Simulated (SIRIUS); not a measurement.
Runs of SIRIUS 7.12.0 on TiPd. The structure is cubic, space group Pm-3m (No. 221). The conventional cell has a = 3.180 Å, b = 3.180 Å, c = 3.180 Å, α = 90.00°, β = 90.00°, γ = 90.00°. Pd (site symmetry m-3m) has 8 Ti at 2.75 Å as nearest neighbours. Ti (site symmetry m-3m) is surrounded by 8 Pd at 2.75 Å. 

```tsv
level	V0 of scaled cells (Å³/atom)	B0 (GPa)
AM05	15.34	167
RPBE	(b)	(a)
WC	15.43	168
BLYP	16.71	(c)
```

Alike in all rows: task equation of state; potentials or basis all-electron FP-LAPW, apw+lo standard; no spin polarisation; cell as given; k mesh 8 × 8 × 8; cutoff (eV) 183; smearing fermi-dirac 0.05 eV.

Q: Fill in the values left out.

A: (a) 140; (b) 16.43; (c) 135.

Caveats: the basis cutoff falls short for Ag, Pd and Pb here, so volumes come out up to a per cent or two small and moduli rough.

Runs at the PBE level aren't shown here.

Timing: 4 timed runs behind this (inputs of 2 atoms) needed 7.6 to 9.5 min of wall time each, on one thread of Arm Neoverse V1 or Arm Neoverse V2. The hosts were shared with other jobs, which can slow a run.
